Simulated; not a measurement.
# Al2O3: tests of the settings

The task here is to estimate one member of a computed series from the others.

Computed with an electronic-structure code (DFT PBE, scalar-relativistic, plane waves, PAW for the base; runs at other levels say so in their headings and inputs, unless a step's input says otherwise).

1 further run of the same task is left out (set aside as unsound or not needed).

### The starting structure

The structure is orthorhombic, space group Cmc2_1 (No. 36). The conventional cell has a = 9.671 Å, b = 5.504 Å, c = 4.925 Å, α = 90.00°, β = 90.00°, γ = 90.00°. Around Al (site symmetry 1) lie 4 O at 1.68 to 1.80 Å. O (site symmetry m) has 2 Al at 1.68 Å as nearest neighbours. O (site symmetry 1) has 3 Al at 1.78 to 1.80 Å as nearest neighbours.

Structure file:

```
Al O
1.0
     4.83556   -2.75217    0.00000
     4.83556    2.75217    0.00000
     0.00000    0.00000    4.92453
Al O
4 6
Direct
  0.99233 0.67136 0.93177
  0.32864 0.00767 0.93177
  0.67136 0.99233 0.43177
  0.00767 0.32864 0.43177
  0.78090 0.21910 0.48915
  0.89894 0.65884 0.58752
  0.34116 0.10106 0.58752
  0.65884 0.89894 0.08752
  0.10106 0.34116 0.08752
  0.21910 0.78090 0.98915
```

The structure comes from the Materials Project (structure only); it is used as listed.

### The base run, which the others are set against

The input, input.yaml:

```yaml
crystal:
  lattice:
    - [4.83555843, -2.75216853, 0.0]
    - [4.83555843, 2.75216853, 0.0]
    - [0.0, 0.0, 4.92453293]
  atoms:
    - { symbol: Al, position: [0.99232898, 0.67136322, 0.93177223] }
    - { symbol: Al, position: [0.32863678, 0.00767102, 0.93177223] }
    - { symbol: Al, position: [0.67136322, 0.99232898, 0.43177223] }
    - { symbol: Al, position: [0.00767102, 0.32863678, 0.43177223] }
    - { symbol: O, position: [0.78089821, 0.21910179, 0.4891512] }
    - { symbol: O, position: [0.89893713, 0.65883601, 0.58752217] }
    - { symbol: O, position: [0.34116399, 0.10106287, 0.58752217] }
    - { symbol: O, position: [0.65883601, 0.89893713, 0.08752217] }
    - { symbol: O, position: [0.10106287, 0.34116399, 0.08752217] }
    - { symbol: O, position: [0.21910179, 0.78089821, 0.9891512] }
basis:
  ecutwfc: 420
kpoints:
  mp_grid: { grid: [6, 6, 6] }
hamiltonian:
  xc: pbe
scf:
  occupations: { method: gaussian, width: 0.02 }
output:
  forces: true
  stress: true
  eigenvalues: true
  populations: true
  write_density: true
  write_potential: true
  elf: true
  volumetric_format: npy
```

It was run beforehand and gave: -556.9105 eV/atom at zero smearing, pressure 4.62 GPa, largest force 0.172 eV/Å, gap on the mesh 4.35 eV, in 7 SCF cycles and 38 s.

The first run:

The input, input.yaml:

```yaml
crystal:
  lattice:
    - [4.83555843, -2.75216853, 0.0]
    - [4.83555843, 2.75216853, 0.0]
    - [0.0, 0.0, 4.92453293]
  atoms:
    - { symbol: Al, position: [0.99232898, 0.67136322, 0.93177223] }
    - { symbol: Al, position: [0.32863678, 0.00767102, 0.93177223] }
    - { symbol: Al, position: [0.67136322, 0.99232898, 0.43177223] }
    - { symbol: Al, position: [0.00767102, 0.32863678, 0.43177223] }
    - { symbol: O, position: [0.78089821, 0.21910179, 0.4891512] }
    - { symbol: O, position: [0.89893713, 0.65883601, 0.58752217] }
    - { symbol: O, position: [0.34116399, 0.10106287, 0.58752217] }
    - { symbol: O, position: [0.65883601, 0.89893713, 0.08752217] }
    - { symbol: O, position: [0.10106287, 0.34116399, 0.08752217] }
    - { symbol: O, position: [0.21910179, 0.78089821, 0.9891512] }
basis:
  ecutwfc: 420
kpoints:
  mp_grid: { grid: [6, 6, 6] }
hamiltonian:
  xc: lda
scf:
  occupations: { method: gaussian, width: 0.02 }
output:
  forces: true
  stress: true
  eigenvalues: true
  write_density: true
  write_potential: true
  elf: true
  volumetric_format: npy
relax:
  adjacent_minimum: "off"
  f_tol: 0.01
  max_steps: 60
  cell: { stress_tol: 0.05 }
```

On the command line:

```bash
$ dft run input.yaml --threads 2 --pin off --max-ram 5120MiB --backend cpu --events-out ev --progress --plain --runs-dir out
```

Among the steps run: Relaxing with functional LDA; Relaxation, functional: PBEsol; Relaxing with functional PBE; Relaxing with functional r2SCAN.

One of the session's tables, all rows but one given; the rest of the session is left out.

| functional | a (Å) | b (Å) | c (Å) | volume (Å³/atom) | gap on the mesh (eV) |
| --- | --- | --- | --- | --- | --- |
| LDA | 9.635 | 5.468 | 4.889 | 12.88 | 4.28 |
| PBEsol | 9.705 | 5.530 | 4.940 | 13.26 | 4.18 |
| PBE | 9.747 | 5.577 | 4.989 | 13.56 | 4.17 |
| r2SCAN | ? | ? | ? | ? | ? |

Q: Estimate the row for r2SCAN from the others.

**Answer.** a (Å): 9.669; b (Å): 5.511; c (Å): 4.930; volume (Å³/atom): 13.13; gap on the mesh (eV): 4.97. In the column «a (Å)» it lies between LDA (9.635) and PBEsol (9.705).

Times: CPU seconds on a shared machine, a rough guide.

Hardware used for the timed run behind this: 2 threads of Intel Xeon at 2.7 GHz. The host was shared, and the program was a development build.
